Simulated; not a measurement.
# TaN: band structure with r2SCAN

The system is TaN.

```
Ta N
1.0
     2.93800    0.00000    0.00000
    -1.46900    2.54438    0.00000
     0.00000    0.00000    2.88300
Ta N
1 1
Direct
  0.00000 0.00000 0.50000
  0.66667 0.33333 0.00000
```

```json
{"Program": "unnamed code", "Task": "band structure", "Functional": "r2SCAN", "Potentials or basis": "all-electron LAPW, scalar-relativistic", "Cutoff": "350 eV (chosen from the basis error)", "Basis error allowed": "0.001 eV/atom", "k mesh": "10 × 10 × 9", "Occupations": "fermi-dirac, width 0.05 eV", "Spin": "no spin polarisation"}
```

| Item | Value |
| --- | --- |
| Pressure | -0.1 GPa |
| Band gap along the path | none (metal or under the smearing width) |

Stress tensor (GPa, compression positive):
```
-0.35  0.00  0.00
 0.00 -0.35  0.00
 0.00  0.00  0.28
```

Levels at the corners of the path, in eV from the Fermi level:
```tsv
point	band 23	band 24	band 25	band 26	band 27	band 28
Γ	-4.91	-4.47	-3.24	2.38	3.65	3.65
M	-5.53	-3.69	-3.49	3.15	4.05	5.37
K	-6.06	-5.50	-0.06	1.18	1.50	2.63
Γ	-4.91	-4.47	-3.24	2.38	3.65	3.65
A	-4.04	-4.04	-0.16	-0.16	2.27	3.52
L	-6.54	-6.02	-0.60	4.38	5.41	6.03
H	-6.94	-4.25	-0.62	4.65	5.03	6.89
A	-4.04	-4.04	-0.16	-0.16	2.27	3.52
```

Wall time 14 s on 1 thread of AMD EPYC 9R45 96-Core Processor (Zen 5), with other jobs on the host, peak memory 0.48 GiB.

Caveat: spin-orbit coupling is left out, which moves the levels of the heavy elements.
